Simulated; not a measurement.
**Density of states of SrPd₂**

```cif
data_structure
_symmetry_space_group_name_H-M 'Fd-3m:1'
_symmetry_Int_Tables_number 227
_cell_length_a 7.8260
_cell_length_b 7.8260
_cell_length_c 7.8260
_cell_angle_alpha 90.000
_cell_angle_beta 90.000
_cell_angle_gamma 90.000
_cell_volume 479.31
loop_
_atom_site_label
_atom_site_type_symbol
_atom_site_symmetry_multiplicity
_atom_site_Wyckoff_symbol
_atom_site_fract_x
_atom_site_fract_y
_atom_site_fract_z
_atom_site_occupancy
Sr1 Sr 8 a 0.50000 0.00000 0.50000 1
Pd1 Pd 16 d 0.12500 0.62500 0.12500 1
```

The runs use the primitive cell with vectors (0.000, 3.913, 3.913), (3.913, 0.000, 3.913), (3.913, 3.913, 0.000) Å, to which the k mesh refers.

The cell is COD entry 2310982, as deposited and not checked against the literature; nothing was relaxed.

Spin polarisation is left out, and whether a magnetic state lies lower isn't shown here.

All numbers below come from DFT, PBE, all-electron LAPW, scalar-relativistic.

The runs use a Γ-centred 6×6×6 k mesh, Fermi–Dirac smearing of 0.03 eV, basis error target 1 meV/atom, no spin polarisation.

(1) Which of the resolved shells contributes most within 0.3 eV of the Fermi level?

(2) Where is the centre of the filled Pd 4d states between -14 eV and the top of the filled states?

(3) Tabulate the density of states.

## Answers

(1) Pd 4d, with 40 % of all states there; Sr 5s follows with 21 %.

(2) -2.59 eV from the Fermi level.

(3) States per eV and cell, averaged over 0.4 eV, from -5.8 to 4.0 eV, with energies (bin centres) from the Fermi level; empty bins are left out. The partial columns, the largest 3 alone, are projections on Löwdin-orthogonalised atomic shells (those that the program's projection atoms carry: the occupied ones and, for some elements, an empty d or f shell; other empty shells have no column), summed over atoms of an element. Weights on diffuse s and p shells depend on that basis and aren't pure angular character.
| E (eV) | total | Pd 4d | Sr 5s | Sr 4p |
| --- | --- | --- | --- | --- |
| -5.7 | 0.40 | 0.13 | 0.22 | 0.00 |
| -5.3 | 0.90 | 0.42 | 0.37 | 0.00 |
| -4.9 | 1.93 | 1.20 | 0.41 | 0.01 |
| -4.5 | 2.15 | 1.48 | 0.29 | 0.01 |
| -4.1 | 8.59 | 7.44 | 0.54 | 0.02 |
| -3.7 | 12.39 | 10.99 | 0.86 | 0.05 |
| -3.3 | 15.11 | 13.74 | 0.74 | 0.08 |
| -2.9 | 9.06 | 8.38 | 0.26 | 0.05 |
| -2.5 | 14.94 | 13.06 | 0.47 | 0.05 |
| -2.1 | 10.08 | 8.77 | 0.20 | 0.03 |
| -1.7 | 18.25 | 17.00 | 0.19 | 0.03 |
| -1.3 | 8.29 | 6.92 | 0.25 | 0.00 |
| -0.9 | 3.39 | 2.92 | 0.08 | 0.00 |
| -0.5 | 3.10 | 2.66 | 0.07 | 0.00 |
| -0.1 | 1.79 | 1.07 | 0.28 | 0.00 |
| 0.3 | 3.58 | 0.81 | 0.80 | 0.01 |
| 0.7 | 1.24 | 0.17 | 0.28 | 0.00 |
| 1.1 | 2.60 | 0.27 | 0.93 | 0.01 |
| 1.5 | 3.20 | 0.31 | 0.58 | 0.01 |
| 1.9 | 4.11 | 0.41 | 0.16 | 0.00 |
| 2.3 | 5.17 | 0.46 | 0.07 | 0.00 |
| 2.7 | 7.48 | 0.28 | 0.03 | 0.00 |
| 3.1 | 5.42 | 0.20 | 0.01 | 0.00 |
| 3.5 | 1.21 | 0.04 | 0.01 | 0.00 |
| 3.9 | 2.29 | 0.07 | 0.10 | 0.00 |

Timing: the run behind this (6 atoms in its input) took 91 s of wall time on 2 threads (processor not recorded). The program was a development build.
